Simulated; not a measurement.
The system is MgSi.

```
CELL_PARAMETERS angstrom
5.33040 -1.48281 0.00000
5.33040 1.48281 0.00000
-1.65271 0.00000 4.48063
ATOMIC_POSITIONS crystal
Si 0.34752 0.34752 0.15837
Si 0.65248 0.65248 0.84163
Mg 0.10579 0.10579 0.31405
Mg 0.89421 0.89421 0.68595
```

The cell comes from a database or a generator and needn't be the stable form of this composition.

Base run:

| Item | Value |
| --- | --- |
| Program | unnamed code |
| Functional | LDA |
| Potentials or basis | built-in PAW |
| Cutoff | 420 eV |
| Density cutoff | 1680 eV |
| k mesh | 9 × 9 × 6 |
| Occupations | fermi-dirac, width 0.05 eV |
| Spin | no spin polarisation |

Its results: band gap on the k mesh none (metal or under the smearing width); pressure -2.7 GPa; largest force 0.198 eV/Å.

**Question.** The run is repeated on the same cell with these changes: functional from LDA to r2SCAN; cutoff from 420 eV to 500 eV; density cutoff from 1680 eV to 2000 eV. What comes out?

**Answer.** Band gap on the k mesh none (metal or under the smearing width); pressure -0.7 GPa; largest force 0.216 eV/Å.

Caveats: the PAW data sets come from PBE, with cores solved anew for the run's functional, which leaves a small shift of forces and pressure.

Not every run made on this cell is shown here.

Wall-clock times with 4 atoms in the input: LDA band structure, 7.8 s; r2SCAN band structure, 15 s. They ran on 2 threads of Arm Neoverse V2. Launch command: `dft run input.yaml --threads 2 --pin off --max-ram 5632MiB --backend cpu --events-out ev --progress --plain --runs-dir out`. This isn't a like-for-like benchmark. The hosts were shared, and the program was a development build.
